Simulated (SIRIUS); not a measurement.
CaHBr:

```
Br Ca H
1.0
     3.85800    0.00000    0.00000
     0.00000    3.85800    0.00000
     0.00000    0.00000    7.91100
Br Ca H
2 2 2
Direct
  0.50000 0.00000 0.33000
  0.00000 0.50000 0.67000
  0.50000 0.00000 0.86000
  0.00000 0.50000 0.14000
  0.50000 0.50000 0.00000
  0.00000 0.00000 0.00000
```

Base run:

```yaml
Program: SIRIUS 7.12.0
Functional: LDA
Potentials_or_basis: all-electron FP-LAPW
Cutoff: 168 eV
Basis: apw+lo standard
k_mesh: 7 × 7 × 4
Occupations: fermi-dirac, width 0.05 eV
Spin: no spin polarisation
```

Its results: band gap on the k mesh 3.56 eV, indirect (least direct gap 3.81 eV); largest force 1.117 eV/Å.

Question: The run is repeated on the same cell with these changes: functional from LDA to PBEsol. What comes out?

Answer: Band gap on the k mesh 3.68 eV, indirect (least direct gap 3.94 eV); largest force 1.143 eV/Å.

Caveats: the mesh misses the band edges, which the band path finds closer together; forces of over 1 eV/Å show positions far from the minimum, so gaps and moduli don't describe the material at rest.

Wall time of the runs with 6 atoms in the input: LDA band structure, 4.5 min; PBEsol band structure, 4.9 min. They ran on one thread of Intel Xeon Platinum 8488C (Sapphire Rapids). The times give a sense of scale, and aren't a controlled comparison. The hosts were shared with other jobs, which can slow a run.
